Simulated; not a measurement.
**Ca3C3Cl2: field gradients at two levels of theory**

Cell: a computed structure from the Materials Project (it need not be an observed phase), atoms as given.

Space group Cmcm (No. 63); a = 3.8405, b = 13.4200, c = 11.5230 Å.

```
site  Wyckoff  site symmetry       x       y       z
 Ca1       8f            m..  0.5000  0.8440  0.5611
 Ca5       4c            m2m  0.5000  0.3790  0.2500
  C7       8f            m..  0.5000  0.2327  0.6354
 C11       4c            m2m  0.5000  0.7573  0.2500
Cl13       4c            m2m  0.5000  0.9707  0.7500
Cl15       4a          2/m..  0.0000  0.0000  0.0000
```

One atom of each set is listed; the run and its k-mesh use a cell of 16 atoms with edges of 6.98, 6.98, 11.52 Å.

First run. The numbers come from a DFT calculation (PBE, plane waves and PAW, scalar-relativistic, 420 eV cutoff, Γ-centred 9×9×3 k-points, Fermi–Dirac smearing 0.05 eV).

```json
{"site": "Ca1", "V_zz (10²¹ V/m²)": "-1.61", "η": "0.83"}
{"site": "Ca5", "V_zz (10²¹ V/m²)": "-1.63", "η": "0.57"}
{"site": "C7", "V_zz (10²¹ V/m²)": "-1.67", "η": "0.01"}
{"site": "C11", "V_zz (10²¹ V/m²)": "-4.25", "η": "0.04"}
{"site": "Cl13", "V_zz (10²¹ V/m²)": "2.55", "η": "0.16"}
{"site": "Cl15", "V_zz (10²¹ V/m²)": "3.32", "η": "0.85"}
```

Second run. The same atoms and settings, except that the functional is r2SCAN and the cutoff is 500 eV.

(1) What does the second run give?

Answers

(1) 

```json
{"site": "Ca1", "V_zz": "-1.65", "η": "0.80", "change of V_zz": "-0.04"}
{"site": "Ca5", "V_zz": "-1.76", "η": "0.67", "change of V_zz": "-0.13"}
{"site": "C7", "V_zz": "-1.63", "η": "0.04", "change of V_zz": "+0.04"}
{"site": "C11", "V_zz": "-4.53", "η": "0.03", "change of V_zz": "-0.28"}
{"site": "Cl13", "V_zz": "2.40", "η": "0.27", "change of V_zz": "-0.15"}
{"site": "Cl15", "V_zz": "3.22", "η": "0.87", "change of V_zz": "-0.10"}
```

The largest change of V_zz is on C11, from -4.25 to -4.53. In per cent, |V_zz| changes by +2 to +8 on Ca, -2 to +7 on C, -6 to -3 on Cl (all sites that start above 0.5).

For the first run: The largest force is 0.3 eV/Å, so the atoms aren't at the calculated equilibrium and relaxing them would move these values.

Of two timed runs behind this (inputs of 16 atoms), the shorter needed 58 s of wall time and the longer 97 s, on one thread of Intel Xeon 6975P-C (Granite Rapids). Launch command: `dft run input.yaml --threads 1 --pin off --max-ram 2560MiB --backend cpu --events-out ev --progress --plain --runs-dir out`. The hosts were shared, and the program was a development build.
